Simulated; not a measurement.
## ZnO with fluorine replacing O — gradients around a point defect

Defect: fluorine replacing O, cell charge +1, 48 atoms; a supercell of ZnO (wurtzite type, P6_3mc) built from an entry of the Crystallography Open Database (COD), with the ions relaxed around the defect (PBE).

```
CELL_PARAMETERS angstrom
9.74820 0.00000 0.00000
-3.24940 5.62813 0.00000
0.00000 0.00000 10.40760
ATOMIC_POSITIONS crystal
Zn 0.11088 0.33323 0.97951
Zn 0.11096 0.33344 0.50335
Zn 0.10942 0.83197 0.99825
Zn 0.10963 0.83200 0.50305
Zn 0.44601 0.33476 0.99804
Zn 0.44595 0.33472 0.50147
Zn 0.44654 0.83467 0.99877
Zn 0.44604 0.83438 0.50137
Zn 0.77723 0.33451 0.99806
Zn 0.77659 0.33370 0.50177
Zn 0.77698 0.83103 0.99851
Zn 0.77731 0.83170 0.50200
Zn 0.23156 0.15389 0.25595
Zn 0.22360 0.16603 0.74937
Zn 0.23273 0.69450 0.25573
Zn 0.22392 0.66961 0.74961
Zn 0.55735 0.16978 0.24937
Zn 0.55559 0.16676 0.75023
Zn 0.55542 0.66513 0.25091
Zn 0.55542 0.66654 0.74992
Zn 0.86680 0.14968 0.25648
Zn 0.88661 0.16496 0.74924
Zn 0.88794 0.66616 0.25249
Zn 0.88834 0.66621 0.75001
F 0.11087 0.33327 0.19120
O 0.11109 0.33347 0.69368
O 0.10934 0.83175 0.18970
O 0.11116 0.83321 0.69209
O 0.44411 0.33413 0.18921
O 0.44464 0.33333 0.69088
O 0.44576 0.83351 0.18990
O 0.44480 0.83380 0.69083
O 0.77935 0.33605 0.18917
O 0.77753 0.33330 0.69110
O 0.77832 0.83192 0.18955
O 0.77762 0.83303 0.69130
O 0.22145 0.16697 0.44125
O 0.22270 0.16589 0.94229
O 0.22160 0.66533 0.44105
O 0.22315 0.66841 0.94259
O 0.55514 0.16637 0.43915
O 0.55552 0.16663 0.94079
O 0.55588 0.66702 0.44029
O 0.55558 0.66671 0.94042
O 0.88989 0.16756 0.44141
O 0.88778 0.16567 0.94206
O 0.88901 0.66658 0.44141
O 0.88889 0.66672 0.94044
```

Atom numbers follow the list; atoms alike are taken as one site, whose name carries the number of the first.

The defect sits at fractional position (0.1109, 0.3333, 0.1912).

All values are calculated (DFT, PBE, plane waves and PAW (field gradients read without the response of the frozen cores, which leaves them typically 4 to 6 % off), scalar-relativistic, 420 eV cutoff, Γ-centred 3×4×3 k-points, Fermi–Dirac smearing 0.01 eV, cell charge +1), not measured.

C_Q = eQV_zz/h, which is 24.18 MHz for Q = 1 b and V_zz = 10²¹ V/m²; η = (V_xx − V_yy)/V_zz.

Moments used: Q(67Zn) = 122.0 mb; Q(17O) = -25.58 mb. A dash for C_Q marks nuclei without such a moment.

**Question.** What gradients do the nuclei at and around the defect feel?

**Answer.** The run is not spin-polarised.

```tsv
site	atoms alike	distance (Å)	V_zz (10²¹ V/m²)	η	C_Q (MHz)
F	1	0.00	-0.97	0.44	–
Zn13	1	2.14	9.76	0.08	28.8
Zn15	1	2.14	9.82	0.09	29.0
Zn21	1	2.17	10.79	0.06	31.8
Zn1	1	2.20	11.70	0.01	34.5
O40	1	3.20	1.03	0.51	-0.639
O30	1	6.13	0.19	0.75	-0.119
Zn18	1	6.76	0.63	0.07	1.84
```

The nearest sites are listed, then the nearest (where missing) and the farthest of each element: 8 of 48 sites, with |V_zz| up to 1.71 on the others.

In the pure host the sites of O and Zn aren't cubic and carry a gradient already, which isn't given here, so their values aren't the defect's effect alone.

The impurity has 4 Zn at 2.14–2.20 Å; also 1 Zn at 3.25 Å.

The defect repeats with the cell of 48 atoms, so it feels its images. O30 and Zn18 lie about as near to a second image as to the first, so V_zz and η there (zeros too) aren't those beside a lone defect. The shape of the repeated cell lowers the symmetry of the defect's site from 3m to 1, so η and the spread among like neighbours partly reflect the cell. A uniform background compensates the cell's charge. With a gap of 0.7 eV on this mesh, small gradients can still move by 0.1 × 10²¹ V/m² or more as the k-mesh gets denser. The cell keeps the host's lattice, and with the defect in it the PBE pressure is 6 GPa (in a charged cell this depends on the convention for the mean potential).

The run behind this (48 atoms in its input) took 2.9 min on 4 threads of AMD EPYC 9R45 (Zen 5), with a peak memory of 4.9 GiB. Launch command: `dft run input.yaml --threads 4 --pin off --max-ram 8192MiB --backend cpu --events-out ev --progress --plain --runs-dir out`. The machine was shared, and the program was a development build.
